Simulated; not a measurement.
A run of the program is set up as follows.

Contents of input.yaml:

```yaml
crystal:
  lattice:
    - [7.298, 0.0, 0.0]
    - [-3.649, 6.3202533968, 0.0]
    - [0.0, 0.0, 3.899]
  atoms:
    - { symbol: W, position: [0.0, 0.5, 0.0] }
    - { symbol: W, position: [0.5, 0.5, 0.0] }
    - { symbol: W, position: [0.5, 0.0, 0.0] }
    - { symbol: O, position: [0.424, 0.212, 0.0] }
    - { symbol: O, position: [0.212, 0.788, 0.0] }
    - { symbol: O, position: [0.788, 0.576, 0.0] }
    - { symbol: O, position: [0.576, 0.788, 0.0] }
    - { symbol: O, position: [0.788, 0.212, 0.0] }
    - { symbol: O, position: [0.212, 0.424, 0.0] }
    - { symbol: O, position: [0.0, 0.5, 0.5] }
    - { symbol: O, position: [0.5, 0.5, 0.5] }
    - { symbol: O, position: [0.5, 0.0, 0.5] }
hamiltonian:
  xc: blyp
  pseudopotentials: { kind: paw }
kpoints:
  mp_grid: { grid: [3, 3, 5] }
scf:
  occupations: { method: fermi_dirac, width: 0.05 }
output:
  forces: true
  stress: true
  eigenvalues: true
relax:
  f_tol: 0.01
  max_steps: 40
  cell: { stress_tol: 0.05 }
```

Potentials or basis: built-in PAW.

Run with:

```sh
$ dft run input.yaml --threads 4 --pin off --max-ram 11264MiB --backend cpu --events-out ev --progress --plain --runs-dir out
```

Question: What does it give for the relaxed volume?

Answer: 15.62 Å³/atom.

Question: Predict the space group after relaxing (to 0.05 Å).

Answer: P6/mmm (No. 191).

Final structure:
```
CELL_PARAMETERS angstrom
7.49669 0.00000 0.00000
-3.74834 6.49232 0.00000
0.00000 0.00000 3.85219
ATOMIC_POSITIONS crystal
W 0.00000 0.50000 0.00000
W 0.50000 0.50000 0.00000
W 0.50000 0.00000 0.00000
O 0.42930 0.21465 0.00000
O 0.21465 0.78535 0.00000
O 0.78535 0.57070 0.00000
O 0.57070 0.78535 0.00000
O 0.78535 0.21465 0.00000
O 0.21465 0.42930 0.00000
O 0.00000 0.50000 0.50000
O 0.50000 0.50000 0.50000
O 0.50000 0.00000 0.50000
```

Caveat: odd divisions of the mesh miss points on the zone boundary, where band edges often lie, so the gap on the mesh can be too wide; the pressure holds a Pulay correction of +0.7 GPa for the finite cutoff; spin-orbit coupling is left out, which moves the levels of the heavy elements; the PAW data sets come from PBE, with cores solved anew for the run's functional, which leaves a small shift of forces and pressure. BLYP gives volumes clearly too large for solids.

Timing: a run of the BLYP cell relaxation behind this (12 atoms in its input) needed 17 s (wall time) on 4 threads of Arm Neoverse V2, with a peak memory of 0.59 GiB. The host was shared, so the time is rough. The program was a development build.
